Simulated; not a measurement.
All numbers below come from DFT PBE, scalar-relativistic, plane waves, PAW. All cells share a 420 eV cutoff and Γ-centred k meshes spaced at most about 0.3 Å⁻¹ (about 0.25 or finer for metals, 2π included). No spin polarisation.

All energies are static (0 K, no zero-point motion).

Task: Order these relaxed structures of CaP₃ by energy, lowest first, with the energy over the lowest of them.
A.

```
Ca P
1.0
     5.70765    0.00000    0.00000
    -2.85383    4.94297    0.00000
     0.00000    0.00000    6.31291
Ca P
2 6
Cartesian
  0.0000 3.2953 1.5782
  2.8538 1.6477 4.7347
  2.8538 3.6715 1.5782
  -1.7527 4.3072 4.7347
  1.1012 0.6358 1.5782
  0.0000 1.2715 4.7347
  4.6065 0.6358 1.5782
  1.7527 4.3072 4.7347
```

B.

```
Ca P
1.0
     3.53972    0.00000    0.00000
     0.00000    3.53972    0.00000
     0.00000    0.00000   12.64636
Ca P
2 6
Direct
  0.00000 0.50000 0.00000
  0.50000 0.00000 0.50000
  0.00000 0.50000 0.36874
  0.50000 0.00000 0.13126
  0.00000 0.50000 0.63126
  0.50000 0.00000 0.86874
  0.00000 0.00000 0.75000
  0.00000 0.00000 0.25000
```

C.

```
Ca P
1.0
     3.93217    2.27024    3.77456
    -3.93217    2.27024    3.77456
     0.00000   -4.54048    3.77456
Ca P
2 6
Direct
  0.19682 0.19682 0.19682
  0.80317 0.80317 0.80317
  0.82228 0.29223 0.82228
  0.82228 0.82228 0.29223
  0.29223 0.82228 0.82228
  0.17772 0.70777 0.17772
  0.70777 0.17772 0.17772
  0.17772 0.17772 0.70777
```

D.

```
Ca P
1.0
     5.60894    0.00000    0.00000
     1.49426    5.43701    0.00000
     1.02083    1.72336    5.32659
Ca P
2 6
Direct
  0.67536 0.64293 0.64845
  0.32464 0.35707 0.35155
  0.59879 0.79981 0.10232
  0.40121 0.20019 0.89768
  0.00420 0.20014 0.99891
  0.99580 0.79986 0.00109
  0.12696 0.82126 0.60549
  0.87304 0.17874 0.39451
```

Result: D (0 meV/atom), C (104 meV/atom), B (350 meV/atom), A (462 meV/atom). Forms: D P-1; C R-3m; B P4_2/mmc; A P6_3/mmc. Counting P atoms around Ca (those within 1.25 times the shortest such distance or 1.15 times the sum of covalent radii; a plus sign parts nearer from farther groups): D has Ca 9; C has Ca 9; B has Ca 8+4; A has Ca 6. D holds P–P nets (shortest 2.20 Å); C holds P–P units of three or more atoms (shortest 2.19 Å); B holds P–P nets (shortest 2.32 Å); A holds P–P units of three or more atoms (shortest 2.20 Å). Origin: A, B and C, invented; D, reached from a Materials Project cell.

Weakly bound directions are ill-defined at this level, which has no dispersion term (P6_3/mmc), and this can change margins and order among such cells. Cells relaxed within their symmetry can be saddle points. Some candidate types were left out of the draw beforehand, so a known form may be missing.
